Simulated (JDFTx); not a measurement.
YSb:

```
Sb Y
1.0
     0.00000    3.09500    3.09500
     3.09500    0.00000    3.09500
     3.09500    3.09500    0.00000
Sb Y
1 1
Cartesian
  0.0000 0.0000 0.0000
  3.0950 3.0950 3.0950
```

A run of JDFTx 1.7.0 (patched build) on this cell left the log below. Logs are shortened: lines on timing, memory, paths and dates and some standing lists are left out, and cuts for length are marked.

```text
*************** JDFTx 1.7.0 (patched build) ***************

[... 9 lines left out ...]
---------- Initializing the Grid ----------
R =
[            0       5.8487       5.8487  ]
[       5.8487            0       5.8487  ]
[       5.8487       5.8487            0  ]
unit cell volume = 400.137
G =
[  -0.537144   0.537144   0.537144  ]
[   0.537144  -0.537144   0.537144  ]
[   0.537144   0.537144  -0.537144  ]
Minimum fftbox size, Smin = [  68  68  68  ]
Chosen fftbox size, S = [  70  70  70  ]

---------- Initializing tighter grid for wavefunction operations ----------
R =
[            0       5.8487       5.8487  ]
[       5.8487            0       5.8487  ]
[       5.8487       5.8487            0  ]
unit cell volume = 400.137
G =
[  -0.537144   0.537144   0.537144  ]
[   0.537144  -0.537144   0.537144  ]
[   0.537144   0.537144  -0.537144  ]
Minimum fftbox size, Smin = [  48  48  48  ]
Chosen fftbox size, S = [  48  48  48  ]

---------- Exchange Correlation functional ----------
Initalized PBEsol GGA exchange.
Initalized PBEsol GGA correlation.

---------- Setting up pseudopotentials ----------
Width of ionic core gaussian charges (only for fluid interactions / plotting) set to 0

Reading pseudopotential file 'pseudo/Sb.upf':
  'Sb' pseudopotential, 'PBESOL' functional
  Generated using ONCVPSP code by D. R. Hamann
  15 valence electrons, 3 orbitals, 6 projectors, 1001 radial grid points, with lMax = 2
    4D    l: 2   occupation: 10.0   eigenvalue: -1.229265
    5S    l: 0   occupation:  2.0   eigenvalue: -0.473197
    5P    l: 1   occupation:  3.0   eigenvalue: -0.178030
  Core radius for overlap checks: 2.05 bohrs.

Reading pseudopotential file 'pseudo/Y.upf':
  'Y' pseudopotential, 'PBESOL' functional
  Generated using ONCVPSP code by D. R. Hamann
[... 38 lines left out ...]
LCAOMinimize: Converged (|Delta F|<1.000000e-06 for 2 iters).

-------- Electronic minimization -----------
Will mix electronic density at each iteration.
	FillingsUpdate:  mu: +0.387421703  nElectrons: 26.000000
	FillingsUpdate:  mu: +0.379916076  nElectrons: 26.000000
SCF: Cycle:  0   F: -118.996459036013690   dF: -3.012e-02   |Residual|: 3.558e-02   |deigs|: 2.607e-02
	FillingsUpdate:  mu: +0.377414114  nElectrons: 26.000000
SCF: Cycle:  1   F: -118.998224906610375   dF: -1.766e-03   |Residual|: 1.734e-02   |deigs|: 1.072e-02
	FillingsUpdate:  mu: +0.375310472  nElectrons: 26.000000
SCF: Cycle:  2   F: -118.998569308491284   dF: -3.444e-04   |Residual|: 5.292e-03   |deigs|: 7.487e-03
	FillingsUpdate:  mu: +0.375290577  nElectrons: 26.000000
SCF: Cycle:  3   F: -118.998580067550293   dF: -1.076e-05   |Residual|: 1.662e-03   |deigs|: 1.097e-03
	FillingsUpdate:  mu: +0.375118044  nElectrons: 26.000000
SCF: Cycle:  4   F: -118.998581406995626   dF: -1.339e-06   |Residual|: 4.252e-04   |deigs|: 4.067e-04
	FillingsUpdate:  mu: +0.375168527  nElectrons: 26.000000
SCF: Cycle:  5   F: -118.998581558655303   dF: -1.517e-07   |Residual|: 2.735e-04   |deigs|: 1.448e-04
	FillingsUpdate:  mu: +0.375145530  nElectrons: 26.000000
SCF: Cycle:  6   F: -118.998581646976660   dF: -8.832e-08   |Residual|: 5.088e-05   |deigs|: 7.883e-05
	FillingsUpdate:  mu: +0.375144745  nElectrons: 26.000000
SCF: Cycle:  7   F: -118.998581662107185   dF: -1.513e-08   |Residual|: 2.493e-05   |deigs|: 1.703e-05
	FillingsUpdate:  mu: +0.375141132  nElectrons: 26.000000
SCF: Cycle:  8   F: -118.998581670837851   dF: -8.731e-09   |Residual|: 1.548e-05   |deigs|: 4.631e-04
	FillingsUpdate:  mu: +0.375142522  nElectrons: 26.000000
SCF: Cycle:  9   F: -118.998581673177910   dF: -2.340e-09   |Residual|: 3.747e-06   |deigs|: 2.606e-04
	FillingsUpdate:  mu: +0.375142593  nElectrons: 26.000000
SCF: Cycle: 10   F: -118.998581673962505   dF: -7.846e-10   |Residual|: 3.392e-06   |deigs|: 1.722e-05
	FillingsUpdate:  mu: +0.375142570  nElectrons: 26.000000
SCF: Cycle: 11   F: -118.998581674254936   dF: -2.924e-10   |Residual|: 7.645e-07   |deigs|: 5.218e-06
SCF: Converged (|Delta E|<1.000000e-09 for 2 iters).

Setting wave functions to eigenvectors of Hamiltonian
Converging empty states (this may take a while): |deigs|: 1.748e-05

# Stress tensor in Cartesian coordinates [Eh/a0^3]:
[  7.39938e-05            0            0  ]
[            0  7.39938e-05            0  ]
[            0            0  7.39938e-05  ]

# Ionic positions in lattice coordinates:
ion Sb   0.000000000000000   0.000000000000000   0.000000000000000 1
ion Y   0.500000000000000   0.500000000000000   0.500000000000000 1

# Forces in Cartesian coordinates:
force Sb  -0.000000000000000   0.000000000000000  -0.000000000000000 1
force Y  -0.000000000000000   0.000000000000000  -0.000000000000000 1

# Energy components:
   Eewald =      -83.1797384827821418
       EH =       29.1395896917971733
     Eloc =      -96.8878506662012313
      Enl =      -14.8420455324971243
      Exc =      -30.4393257296765825
 Exc_core =       12.6546725107476465
       KE =       64.5562135828644870
-------------------------------------
     Etot =     -118.9984846257477926
       TS =        0.0000970485071402
-------------------------------------
        F =     -118.9985816742549360

IonicMinimize: Iter:   0  F: -118.998581674254936  |grad|_K:  0.000e+00
IonicMinimize: Converged (|grad|_K<1.000000e-04).

#--- Lowdin population analysis ---
# oxidation-state Sb -0.376
# oxidation-state Y +0.423

Dumping 'run.eigStats' ...
	eMin: -1.197173 at state 0 ( [ +0.000000 +0.000000 +0.000000 ] spin 0 )
	HOMO: +0.374612 at state 5 ( [ +0.000000 +0.125000 +0.125000 ] spin 0 )
	mu  : +0.375143
	LUMO: +0.381806 at state 12 ( [ +0.000000 +0.250000 +0.250000 ] spin 0 )
	eMax: +0.655607 at state 28 ( [ +0.250000 +0.500000 -0.250000 ] spin 0 )
	HOMO-LUMO gap: +0.007195
	Optical gap  : +0.025963 at state 12 ( [ +0.000000 +0.250000 +0.250000 ] spin 0 )
Done!
[note: the HOMO, LUMO and gaps printed at the end count levels as full or empty at half filling, so they show a gap where a level is partly filled]
```

Problem. Write the input and the command behind it.

Solution. Single point with PBEsol, no spin polarisation. The files as run (others can give the same):

YSb.in
```
lattice \
    0.0000000000     5.8487023557     5.8487023557 \
    5.8487023557     0.0000000000     5.8487023557 \
    5.8487023557     5.8487023557     0.0000000000
coords-type Lattice
ion Sb     0.0000000000     0.0000000000     0.0000000000 1
ion Y      0.5000000000     0.5000000000     0.5000000000 1

ion-species pseudo/Sb.upf
ion-species pseudo/Y.upf
elec-cutoff 40 320
elec-ex-corr gga-PBEsol
kpoint-folding 8 8 8
elec-smearing Fermi 0.0018374661
elec-n-bands 19
electronic-SCF nIterations 100 energyDiffThreshold 1e-09
electronic-minimize nIterations 30 energyDiffThreshold 1e-7
converge-empty-states yes
forces-output-coords Cartesian

dump-name run.$VAR
dump End Ecomponents EigStats BandEigs Kpoints Forces Stress ElecDensity Dtot KEdensity
```

Potentials or basis: PseudoDojo-SR-PBEsol-0.4.1-standard with smoothed tails.
Launch:
```bash
$ jdftx -c 1 -i YSb.in -o YSb.out
```

Cost: a run of the PBEsol single point behind this (2 atoms in its input) took 2.5 min of wall time on one thread of Arm Neoverse V1. The host was shared, so the time is rough.
